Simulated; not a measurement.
All cells below were computed with PBE (plane-wave PAW, no spin polarisation, atoms fixed as given).

Task: Rank them by formation energy per atom at these unrelaxed geometries, against the elements' usual phases, most negative first.
A.
BaZnSO (420 eV, 7×7×4 mesh on the cell that ran, as a rule the primitive one, fermi-dirac 0.0422 eV)
```cif
data_structure
_symmetry_space_group_name_H-M 'Cmcm'
_symmetry_Int_Tables_number 63
_cell_length_a 3.9531
_cell_length_b 12.8256
_cell_length_c 6.1039
_cell_angle_alpha 90.000
_cell_angle_beta 90.000
_cell_angle_gamma 90.000
_cell_volume 309.47
loop_
_atom_site_label
_atom_site_type_symbol
_atom_site_symmetry_multiplicity
_atom_site_Wyckoff_symbol
_atom_site_fract_x
_atom_site_fract_y
_atom_site_fract_z
_atom_site_occupancy
Ba1 Ba 4 c 0.00000 0.39205 0.75000 1
Zn1 Zn 4 c 0.00000 0.09778 0.75000 1
S1 S 4 c 0.50000 0.19394 0.75000 1
O1 O 4 a 0.00000 0.00000 0.50000 1
```
B.
Li3Pb (420 eV, 9×9×9 mesh on the cell that ran, as a rule the primitive one, gaussian 0.1378 eV)
Space group Fm-3m (No. 225). a = 6.769 Å, b = 6.769 Å, c = 6.769 Å, α = 90.00°, β = 90.00°, γ = 90.00°
```json
{"atom": "Pb", "site": "4a", "symmetry": "m-3m", "x": "0.0000", "y": "0.0000", "z": "0.0000"}
{"atom": "Li", "site": "4b", "symmetry": "m-3m", "x": "0.5000", "y": "0.0000", "z": "0.0000"}
{"atom": "Li", "site": "8c", "symmetry": "-43m", "x": "0.2500", "y": "0.7500", "z": "0.7500"}
```
C.
KAs (420 eV, 9×9×9 mesh on the cell that ran, as a rule the primitive one, fermi-dirac 0.1 eV)
Space group Fm-3m (No. 225). a = 6.267 Å, b = 6.267 Å, c = 6.267 Å, α = 90.00°, β = 90.00°, γ = 90.00°
| atom | site | symmetry | x | y | z |
| --- | --- | --- | --- | --- | --- |
| K | 4b | m-3m | 0.5000 | 0.0000 | 0.0000 |
| As | 4a | m-3m | 0.0000 | 0.0000 | 0.0000 |

Result: A (-1.80 eV), B (-0.33 eV), C (0.62 eV).

Origins: KAs, a known structure type with other elements, at an estimated volume; Li3Pb, a database entry at a rescaled volume; BaZnSO, a database entry at a rescaled volume. Caveats for one or more cells: many states at the Fermi level without spin polarisation, so a magnetic state may lie lower; the Fermi level lies in a narrow band between gaps, which spin or distortion may split.

Cost: 3 timed runs behind this (inputs of 2 to 8 atoms) took 10 to 90 s of wall time each, on one thread (processor not recorded). The program was a development build.
